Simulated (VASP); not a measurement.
# CeO (Fm-3m) in VASP: notebook

Runs on CeO. Level: PBE. Tasks: single point.

All numbers are computed with VASP 6.6.1; they aren't measurements. Logs are shortened: lines on timing, memory, paths and dates and some standing lists are left out, and cuts for length are marked.

## Step 1: The crystal as given

The structure is cubic, space group Fm-3m (No. 225). Conventional cell: a = 4.966 Å, b = 4.966 Å, c = 4.966 Å, α = 90.00°, β = 90.00°, γ = 90.00°. Around Ce (site symmetry m-3m) lie 6 O at 2.48 Å. Around O (site symmetry m-3m) lie 6 Ce at 2.48 Å.

The cell comes from a database or a generator and needn't be the stable form of this composition.

## Step 2: Single point, PBE, collinear spin, ferromagnetic start

File INCAR:

```
PREC = Accurate
ENCUT = 450
EDIFF = 1E-6
ISMEAR = -5
SIGMA = 0.05
LREAL = False
LASPH = True
NELM = 100
ALGO = Normal
ISIF = 2
LWAVE = False
LCHARG = False
ISPIN = 2
MAGMOM = 1 0
LORBIT = 11
LMAXMIX = 6
GGA = PE
ADDGRID = False
```

File KPOINTS:

```
Automatic mesh
0
Gamma
  7 7 7
```

File POSCAR:

```
CeO
1.0
    0.0000000000      2.4831414422      2.4831414422
    2.4831414422      0.0000000000      2.4831414422
    2.4831414422      2.4831414422      0.0000000000
Ce O
1 1
Direct
    0.0000000000      0.0000000000      0.0000000000
    0.5000000000      0.5000000000      0.5000000000
```

Potentials or basis: VASP PAW PBE potentials, release 64 (Ce, O_s).

Run with:

```console
$ cat potpaw_PBE.64/Ce/POTCAR potpaw_PBE.64/O_s/POTCAR > POTCAR
$ mpirun -np 1 vasp_std > vasp.out
```

OUTCAR:

```text
PREC = Accurate
   ENCUT = 450
   EDIFF = 1E-6
   ISMEAR = -5
   LREAL = False
   LASPH = True
   NELM = 100
   ISIF = 2
   ISPIN = 2
   LORBIT = 11
   GGA = PE

 Found     20 irreducible k-points:

 Following reciprocal coordinates:
            Coordinates               Weight
  0.000000  0.000000  0.000000      1.000000
  0.142857  0.000000  0.000000      8.000000
  0.285714  0.000000  0.000000      8.000000
  0.428571  0.000000  0.000000      8.000000
  0.142857  0.142857  0.000000      6.000000
  0.285714  0.142857  0.000000     24.000000
   k-points           NKPTS =     20   k-points in BZ     NKDIM =     20   number of bands    NBANDS=     14
   number of dos      NEDOS =    301   number of ions     NIONS =      2
   total plane-waves  NPLWV =  13824
   dimension x,y,z NGX =    24 NGY =   24 NGZ =   24
   dimension x,y,z NGXF=    48 NGYF=   48 NGZF=   48
   ions per type =               1   1
   NGX,Y,Z   is equivalent  to a cutoff of  11.36, 11.36, 11.36 a.u.
   NGXF,Y,Z  is equivalent  to a cutoff of  22.72, 22.72, 22.72 a.u.
 SYSTEM =  unknown system
   PREC   = accura    normal or accurate (medium, high low for compatibility)
   ISTART =      0    job   : 0-new  1-cont  2-samecut
   ICHARG =      2    charge: 1-file 2-atom 10-const
   ISPIN  =      2    spin polarized calculation?
   LNONCOLLINEAR =      F non collinear calculations
   LSORBIT =      F    spin-orbit coupling
   LASPH  =      T    aspherical Exc in radial PAW
   ENCUT  =  450.0 eV  33.07 Ry    5.75 a.u.   6.07  6.07  6.07*2*pi/ulx,y,z
   NELM   =    100;   NELMIN=  2; NELMDL= -5     # of ELM steps
   EDIFF  = 0.1E-05   stopping-criterion for ELM
   LREAL  =      F    real-space projection
   EDIFFG = 0.1E-04   stopping-criterion for IOM
   NSW    =      0    number of steps for IOM
   IBRION =     -1    ionic relax: 0-MD 1-quasi-New 2-CG
   NFREE  =      0    steps in history (QN), initial steepest desc. (CG)
   ISIF   =      2    stress and relaxation
   ISYM   =      2    0-nonsym 1-usesym 2-fastsym
   POTIM  = 0.5000    time-step for ionic-motion
   TEBEG  =    0.0;   TEEND  =   0.0 temperature during run
   PSTRESS=    0.0 pullay stress
   NELECT =      18.0000    total number of electrons
   NUPDOWN=      -1.0000    fix difference up-down
   EMIN   =  10.00;   EMAX   =-10.00  energy-range for DOS
   EFERMI =   0.00;   METHOD = LEGACY
   ISMEAR =    -5;   SIGMA  =   0.05  broadening in eV -4-tet -1-fermi 0-gaus
   EFERMI_NEDOS =   21; number of points for ismear=-14 and -15
   IALGO  =     38    algorithm
   IMIX   =      4    mixing-type and parameters
     AMIX     =   0.40;   BMIX     =  1.00
     AMIX_MAG =   1.60;   BMIX_MAG =  1.00
  volume/ion in A,a.u.               =      15.31       103.32
  Fermi-wavevector in a.u.,A,eV,Ry     =   1.371369  2.591511 25.587823  1.880652
  Thomas-Fermi vector in A             =   2.497072
   LORBIT       =     11    0 simple, 1 ext, 2 COOP (PROOUT), +10 PAW based schemes
   GGA     = PE    functional components
   LHFCALC =     F    Hartree Fock is set to
   AEXX    =    0.0000 exact exchange contribution
   IVDW    =     0    specifies the selected vdW correction
   LEPSILON=     F    determine dielectric tensor
   LRPA    =     F    only Hartree local field effects (RPA)
 spin polarized calculation
 Fermi weights with tetrahedron method with Bloechl corrections
  energy-cutoff  :      450.00
  volume of cell :       30.62
 maximum number of plane-waves:       674
   NGX = 13   NGY = 13   NGZ = 13

 number of electron      17.9999994 magnetization      -0.0001069

 number of electron      17.9999994 magnetization       0.0000171

 Free energy of the ion-electron system (eV)
  ---------------------------------------------------
  ext. energy  EPLUGINS =         0.00000000
  ---------------------------------------------------
  free energy    TOTEN  =       -16.65413171 eV

  energy without entropy =      -16.65413171  energy(sigma->0) =      -16.65413171

 E-fermi :  10.3561     XC(G=0): -11.8597

 val. band max:       10.3811393073   @ k =  -0.4286   0.1429   0.0000
 cond. band min:      10.3407468287   @ k =  -0.2857   0.4286   0.1429
 fundamental gap:     -0.0403924787
 Fermi energy:        10.3560515149

 spin component 1

 k-point     1 :       0.0000    0.0000    0.0000
  band No.  band energies     occupation
      1     -24.6855      1.00000
      2      -9.0913      1.00000
      3      -6.4649      1.00000
      4      -6.4649      1.00000
      5      -6.4649      1.00000
      6       5.5435      1.00000
      7       5.5435      1.00000
      8       5.5435      1.00000
      9      10.0945      1.00000
     10      11.1748      0.00000
     11      11.1748      0.00000
     12      11.1748      0.00000
     13      11.3149      0.00000
     14      11.3149      0.00000

 k-point     2 :       0.1429    0.0000    0.0000
  band No.  band energies     occupation
      1     -24.6139      1.00000
      2      -9.6096      1.00000
      3      -6.4954      1.00000
      4      -6.4954      1.00000
      5      -6.1659      1.00000
      6       5.0964      1.00000
      7       5.2393      1.00000
      8       5.2393      1.00000
      9       9.8705      1.00000
     10      10.8287      0.00000
     11      10.8287      0.00000
     12      11.0881      0.00000
     13      11.1785      0.00000
     14      11.2541      0.00000

 k-point     3 :       0.2857    0.0000    0.0000
  band No.  band energies     occupation
      1     -24.4455      1.00000
      2     -10.5295      1.00000
      3      -6.5620      1.00000
      4      -6.5620      1.00000
      5      -5.7415      1.00000
      6       4.2744      1.00000
      7       4.6417      1.00000
      8       4.6417      1.00000
      9       9.9180      1.00000
     10      10.6547      0.00000
     11      10.6547      0.00000
     12      11.0118      0.00000
     13      11.0592      0.00000
     14      11.0592      0.00000

 k-point     4 :       0.4286    0.0000    0.0000
  band No.  band energies     occupation
      1     -24.3042      1.00000
      2     -11.1540      1.00000
      3      -6.6137      1.00000
      4      -6.6137      1.00000
      5      -5.5173      1.00000
      6       3.7139      1.00000
      7       4.2252      1.00000
      8       4.2252      1.00000
      9      10.3183      0.99040
     10      10.5927      0.00000
     11      10.5927      0.00000
     12      10.9824      0.00000
     13      10.9824      0.00000
     14      11.0053      0.00000

 k-point     5 :       0.1429    0.1429    0.0000
  band No.  band energies     occupation
      1     -24.5910      1.00000
      2      -9.6459      1.00000
      3      -6.6312      1.00000
      4      -6.6312      1.00000
      5      -6.0399      1.00000
      6       4.5807      1.00000
      7       5.5643      1.00000
      8       5.5643      1.00000
      9       9.6160      1.00000
     10      10.8523      0.00000
     11      10.8523      0.00000
     12      11.0417      0.00000
     13      11.1195      0.00000
     14      11.1649      0.00000

 k-point     6 :       0.2857    0.1429    0.0000
  band No.  band energies     occupation
      1     -24.4557      1.00000
      2     -10.2331      1.00000
      3      -6.7616      1.00000
      4      -6.7200      1.00000
      5      -5.9550      1.00000
      6       4.2571      1.00000
      7       5.2164      1.00000
      8       5.3124      1.00000
      9       9.4355      1.00000
     10      10.7174      0.00000
     11      10.7334      0.00000
     12      10.9463      0.00000
     13      10.9977      0.00000
     14      11.0545      0.00000

 [... further k-points ...]

 spin component 2

 k-point     1 :       0.0000    0.0000    0.0000
  band No.  band energies     occupation
      1     -24.6855      1.00000
      2      -9.0913      1.00000
      3      -6.4649      1.00000
      4      -6.4649      1.00000
      5      -6.4649      1.00000
      6       5.5435      1.00000
      7       5.5435      1.00000
      8       5.5435      1.00000
      9      10.0945      1.00000
     10      11.1748      0.00000
     11      11.1748      0.00000
     12      11.1748      0.00000
     13      11.3149      0.00000
     14      11.3149      0.00000

 k-point     2 :       0.1429    0.0000    0.0000
  band No.  band energies     occupation
      1     -24.6139      1.00000
      2      -9.6096      1.00000
      3      -6.4954      1.00000
      4      -6.4954      1.00000
      5      -6.1659      1.00000
      6       5.0964      1.00000
      7       5.2393      1.00000
      8       5.2393      1.00000
      9       9.8705      1.00000
     10      10.8287      0.00000
     11      10.8287      0.00000
     12      11.0881      0.00000
     13      11.1792      0.00000
     14      11.2541      0.00000

 k-point     3 :       0.2857    0.0000    0.0000
  band No.  band energies     occupation
      1     -24.4455      1.00000
      2     -10.5295      1.00000
      3      -6.5620      1.00000
      4      -6.5620      1.00000
      5      -5.7415      1.00000
      6       4.2744      1.00000
      7       4.6417      1.00000
      8       4.6417      1.00000
      9       9.9180      1.00000
     10      10.6547      0.00000
     11      10.6547      0.00000
     12      11.0118      0.00000
     13      11.0592      0.00000
     14      11.0592      0.00000

 k-point     4 :       0.4286    0.0000    0.0000
  band No.  band energies     occupation
      1     -24.3041      1.00000
      2     -11.1540      1.00000
      3      -6.6137      1.00000
      4      -6.6137      1.00000
      5      -5.5173      1.00000
      6       3.7139      1.00000
      7       4.2252      1.00000
      8       4.2252      1.00000
      9      10.3183      0.99035
     10      10.5927      0.00000
     11      10.5927      0.00000
     12      10.9824      0.00000
     13      10.9824      0.00000
     14      11.0053      0.00000

 k-point     5 :       0.1429    0.1429    0.0000
  band No.  band energies     occupation
      1     -24.5910      1.00000
      2      -9.6459      1.00000
      3      -6.6312      1.00000
      4      -6.6312      1.00000
      5      -6.0399      1.00000
      6       4.5807      1.00000
      7       5.5643      1.00000
      8       5.5643      1.00000
      9       9.6160      1.00000
     10      10.8523      0.00000
     11      10.8523      0.00000
     12      11.0417      0.00000
     13      11.1195      0.00000
     14      11.1649      0.00000

 k-point     6 :       0.2857    0.1429    0.0000
  band No.  band energies     occupation
      1     -24.4557      1.00000
      2     -10.2331      1.00000
      3      -6.7616      1.00000
      4      -6.7200      1.00000
      5      -5.9550      1.00000
      6       4.2571      1.00000
      7       5.2164      1.00000
      8       5.3124      1.00000
      9       9.4355      1.00000
     10      10.7174      0.00000
     11      10.7335      0.00000
     12      10.9463      0.00000
     13      10.9977      0.00000
     14      11.0545      0.00000

 [... further k-points ...]

------------------------ aborting loop because EDIFF is reached ----------------------------------------

  FORCE on cell =-STRESS in cart. coord.  units (eV):
  Direction    XX          YY          ZZ          XY          YZ          ZX
  --------------------------------------------------------------------------------------
  -------------------------------------------------------------------------------------
  Total        0.2559138      0.2559138      0.2559138     -0.0000000      0.0000000      0.0000000
  in kB       13.3896694     13.3896694     13.3896694     -0.0000000      0.0000000      0.0000000
  external PRESSURE =      13.3896694 kB  Pullay stress =       0.0000000 kB

 VOLUME and BASIS-vectors are now :
 -----------------------------------------------------------------------------
  energy-cutoff  :      450.00
  volume of cell :       30.62
      direct lattice vectors                 reciprocal lattice vectors
     0.000000000  2.483141442  2.483141442    -0.201357841  0.201357841  0.201357841
     2.483141442  0.000000000  2.483141442     0.201357841 -0.201357841  0.201357841
     2.483141442  2.483141442  0.000000000     0.201357841  0.201357841 -0.201357841

 POSITION                                       TOTAL-FORCE (eV/Angst)
 -----------------------------------------------------------------------------------
      0.00000      0.00000      0.00000         0.000000      0.000000     -0.000000
      2.48314      2.48314      2.48314        -0.000000      0.000000      0.000000
 -----------------------------------------------------------------------------------
    total drift:                                0.000000     -0.000000      0.000000

  FREE ENERGIE OF THE ION-ELECTRON SYSTEM (eV)
  ---------------------------------------------------
  free  energy   TOTEN  =       -16.6541317106 eV

  energy  without entropy=      -16.6541317106  energy(sigma->0) =      -16.65413171

 total charge

# of ion       s       p       d       f       tot
--------------------------------------------------
    1        2.011   5.727   0.972   1.111   9.821
    2        1.787   4.117   0.000   0.000   5.904
--------------------------------------------------
tot          3.798   9.844   0.972   1.111  15.725

 magnetization (x)

# of ion       s       p       d       f       tot
--------------------------------------------------
    1        0.000  -0.000  -0.000   0.000   0.000
    2        0.000   0.000   0.000   0.000   0.000
--------------------------------------------------
tot          0.000   0.000  -0.000   0.000   0.000
```

It took 11 s on 1 thread of Intel Xeon 6975P-C (Granite Rapids), shared host; peak memory 0.16 GiB.

These settings aren't checked as converged: the numbers below hold their error.

What came out:

- Free energy: -16.6541 eV
- Pressure: 1.3 GPa
- Band gap on the k mesh: none (metal or under the smearing width)
- Net moment: 0.00 μB per cell
- Valence electrons inside the program's atomic spheres: Ce 9.82; O 5.90

Caveat: the magnetic or orbital state may not be the lowest; spin-orbit coupling is left out, which moves the levels of the heavy elements; without U or exact exchange the f levels are misplaced, which can close gaps and shift moments and volumes; tetrahedron occupations give inexact forces and stress in metals.

## Step 3: Single point, PBE, collinear spin, ferromagnetic start

Changes to INCAR since step 2:

```diff
@@ -1,5 +1,5 @@
 PREC = Accurate
-ENCUT = 450
+ENCUT = 900
 EDIFF = 1E-6
-ISMEAR = -5
+ISMEAR = 0
 SIGMA = 0.05
```

File KPOINTS:

```
Automatic mesh
0
Gamma
  5 5 5
```

POSCAR is that of step 2.

Potentials or basis: VASP PAW PBE potentials, release 64 (Ce, O_s).

Run with:

```console
$ cat potpaw_PBE.64/Ce/POTCAR potpaw_PBE.64/O_s/POTCAR > POTCAR
$ mpirun -np 1 vasp_std > vasp.out
```

It took 17 s on 1 thread of Intel Xeon 6975P-C (Granite Rapids), shared host; peak memory 0.26 GiB.

The run converged, but some of its settings lie outside the range that counts as converged, so its numbers aren't taken as properties of the crystal.

What came out:

```
Free energy                                           : -16.6434 eV
Pressure                                              : 2.5 GPa
Band gap on the k mesh                                : none (metal or under the smearing width)
Net moment                                            : 0.51 μB per cell
Site moments                                          : Ce +0.46; O -0.01 μB
Valence electrons inside the program's atomic spheres : Ce 9.84; O 5.91
```

Caveat: the k mesh is coarse (spacing up to 0.44 Å⁻¹), so the values aren't converged; the magnetic or orbital state may not be the lowest; spin-orbit coupling is left out, which moves the levels of the heavy elements; without U or exact exchange the f levels are misplaced, which can close gaps and shift moments and volumes.

## Step 4: Single point, PBE, collinear spin, ferromagnetic start

Changes to INCAR since step 3:

```diff
@@ -1,3 +1,3 @@
 PREC = Accurate
-ENCUT = 900
+ENCUT = 550
 EDIFF = 1E-6
```

File KPOINTS:

```
Automatic mesh
0
Gamma
  7 7 7
```

POSCAR is that of step 3.

Run with:

```console
$ cat potpaw_PBE.64/Ce/POTCAR potpaw_PBE.64/O_s/POTCAR > POTCAR
$ mpirun -np 1 vasp_std > vasp.out
```

Wall time 14 s (1 thread of Intel Xeon 6975P-C (Granite Rapids), shared host); peak memory 0.19 GiB.

These settings aren't checked as converged: the numbers below hold their error.

What came out:

```yaml
Free_energy: -16.6571 eV
Pressure: 1.8 GPa
Band_gap_on_the_k_mesh: none (metal or under the smearing width)
Net_moment: 0.02 μB per cell
Valence_electrons_inside_the_program's_atomic_spheres: Ce 9.83; O 5.91
```

Caveat: the magnetic or orbital state may not be the lowest; spin-orbit coupling is left out, which moves the levels of the heavy elements; without U or exact exchange the f levels are misplaced, which can close gaps and shift moments and volumes.

## Step 5: Single point, PBE, collinear spin, ferromagnetic start

Changes to INCAR since step 4:

```diff
@@ -1,2 +1,2 @@
-PREC = Accurate
+PREC = Low
 ENCUT = 550
```

KPOINTS is that of step 4.

POSCAR is that of step 4.

Run with:

```console
$ cat potpaw_PBE.64/Ce/POTCAR potpaw_PBE.64/O_s/POTCAR > POTCAR
$ mpirun -np 1 vasp_std > vasp.out
```

Run time: 8.3 s. Hardware: 1 thread of Intel Xeon 6975P-C (Granite Rapids), shared host; peak memory 0.12 GiB.

The run converged, but some of its settings lie outside the range that counts as converged, so its numbers aren't taken as properties of the crystal.

Results:

| Property | Result |
| --- | --- |
| Free energy | -16.6575 eV |
| Pressure | 1.8 GPa |
| Band gap on the k mesh | none (metal or under the smearing width) |
| Net moment | 0.02 μB per cell |
| Valence electrons inside the program's atomic spheres | Ce 9.83; O 5.91 |

Caveat: the magnetic or orbital state may not be the lowest; spin-orbit coupling is left out, which moves the levels of the heavy elements; without U or exact exchange the f levels are misplaced, which can close gaps and shift moments and volumes.
